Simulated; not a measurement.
# BaTiO3 with vanadium replacing Ba: Gradients and hyperfine constants around a point defect

Defect: vanadium replacing Ba, cell charge +1, 20 atoms; a supercell of BaTiO3 (cubic perovskite type, Pm-3m) built from a refined structure from the COD, with the ions relaxed around the defect (PBE).

Space group Fmm2 (No. 42); a = 8.0120, b = 11.3307, c = 11.3307 Å.

| site | Wyckoff | site symmetry | x | y | z |
| --- | --- | --- | --- | --- | --- |
| V | 4a | mm2 | 0.5000 | 0.0000 | 0.9093 |
| Ba2 | 4a | mm2 | 0.0000 | 0.0000 | 0.0010 |
| Ba3 | 8c | m.. | 0.5000 | 0.7513 | 0.2457 |
| Ti5 | 8d | .m. | 0.2645 | 0.0000 | 0.2348 |
| Ti7 | 8b | ..2 | 0.2500 | 0.2500 | 0.9955 |
| O9 | 16e | 1 | 0.2527 | 0.8744 | 0.1357 |
| O11 | 16e | 1 | 0.2909 | 0.1184 | 0.8907 |
| O17 | 4a | mm2 | 0.5000 | 0.0000 | 0.2670 |
| O18 | 4a | mm2 | 0.0000 | 0.0000 | 0.2497 |
| O19 | 8c | m.. | 0.5000 | 0.2673 | 0.0024 |

One atom of each set is listed; the run and its k-mesh use a cell of 20 atoms with edges of 6.94, 6.94, 6.94 Å.

The numbers come from a DFT calculation (PBE, plane waves and PAW, scalar-relativistic, collinear spin, 420 eV cutoff, Γ-centred 3×3×3 k-points, Fermi–Dirac smearing 0.01 eV, cell charge +1). Start moments as typed (μB): 2 on each V, none on the rest.

V_zz is the principal component of the electric field gradient with the largest magnitude, η = (V_xx − V_yy)/V_zz and C_Q = eQV_zz/h.

Moments used: Q(51V) = -52.00 mb; Q(17O) = -25.58 mb; Q(47Ti) = 302.0 mb; Q(137Ba) = 236.0 mb.

A_iso = (2μ₀/3) g_e μB g_N μN ρ_s(0)/(2S h), the Fermi-contact part, from the all-electron spin density at the nucleus; none is given for heavy atoms that carry spin.

The last gradient column comes from a run on the pure host: its own cell of 5 atoms at the same lattice, PBE, 8×8×8 k-points, ions relaxed with PBE. Small differences can come from the two k-meshes.

Q: List the sites by distance from the defect with their parameters.

A: The cell carries 2 unpaired electrons (S = 1).

| site | atoms alike | distance (Å) | V_zz (10²¹ V/m²) | η | C_Q (MHz) | V_zz (η) in the pure host | m (μB) | A_iso (MHz) |
| --- | --- | --- | --- | --- | --- | --- | --- | --- |
| V | 1 | 0.00 | -10.14 | 0.21 | 12.7 | Ba 0.00 | 1.33 | -113.8 (51V) |
| O18 | 1 | 1.81 | 1.36 | 0.86 | -0.844 | 2.60 (0.00) | -0.02 | 1.2 (17O) |
| O11 | 4 | 2.16 | -3.08 | 0.85 | 1.90 | 2.60 (0.00) | 0.00 | 1.3 (17O) |
| Ti5 | 2 | 2.90 | 2.79 | 0.86 | 20.4 | 0.00 | 0.01 | -0.1 (47Ti) |
| O19 | 2 | 3.21 | -3.28 | 0.69 | 2.03 | 2.60 (0.00) | 0.00 | -0.3 (17O) |
| Ba3 | 2 | 3.40 | -6.60 | 0.50 | -37.6 | 0.00 | 0.00 | -1.0 (137Ba) |
| Ti7 | 2 | 3.60 | 2.73 | 0.76 | 19.9 | 0.00 | 0.03 | -0.2 (47Ti) |
| O17 | 1 | 4.05 | 2.20 | 0.53 | -1.36 | 2.60 (0.00) | 0.00 | -2.3 (17O) |
| Ba2 | 1 | 4.14 | -9.06 | 0.25 | -51.7 | 0.00 | 0.00 | 0.8 (137Ba) |

The nearest sites are listed, then the nearest (where missing) and the farthest of each element: 9 of 10 sites, with |V_zz| up to 1.93 on the others.

Against the pure host, among the host's own atoms, the gradient tensor moves most on Ba2 at 4.14 Å, by 9.06 along its most changed direction (V_zz from 0.00 to -9.06). On O18, O11 and O19 the largest value lies along another axis than in the host, so the two V_zz can't be compared directly.

The impurity has 5 O at 1.81–2.16 Å. It stands 1.0 Å off the host's site.

The defect repeats with the cell of 20 atoms, so it feels its images. Ti7, O17 and Ba2 lie about as near to a second image as to the first, so V_zz and η there (zeros too) aren't those beside a lone defect. The centre was started off its lattice site, so that it could distort. This high-symmetry form of BaTiO3 is unstable when cold, to polar off-centring of Ti. The symmetry of the cell holds that distortion back, wholly or in part, and it would change the field gradients, the more the larger the distortion. A uniform background compensates the cell's charge. Without spin–orbit coupling (the program notes it for Ba) the gradients can shift by some per cent, and by up to a factor of two as the program warns. Where η is near 1 the sign of V_zz means little. Semilocal functionals spread defect spins too far and underestimate core polarisation. Measured constants also hold orbital terms, which on transition-metal ions can be as large as the contact part and opposite in sign.

Of two timed runs behind this (inputs of 5 to 20 atoms), the shorter took 13 s of wall time and the longer 16 min, on one thread of Arm Neoverse N1 or Arm Neoverse V1. Launch command: `dft run input.yaml --threads 1 --pin off --max-ram 3072MiB --backend cpu --events-out ev --progress --plain --runs-dir out`. The machines were shared, and the program was a development build.
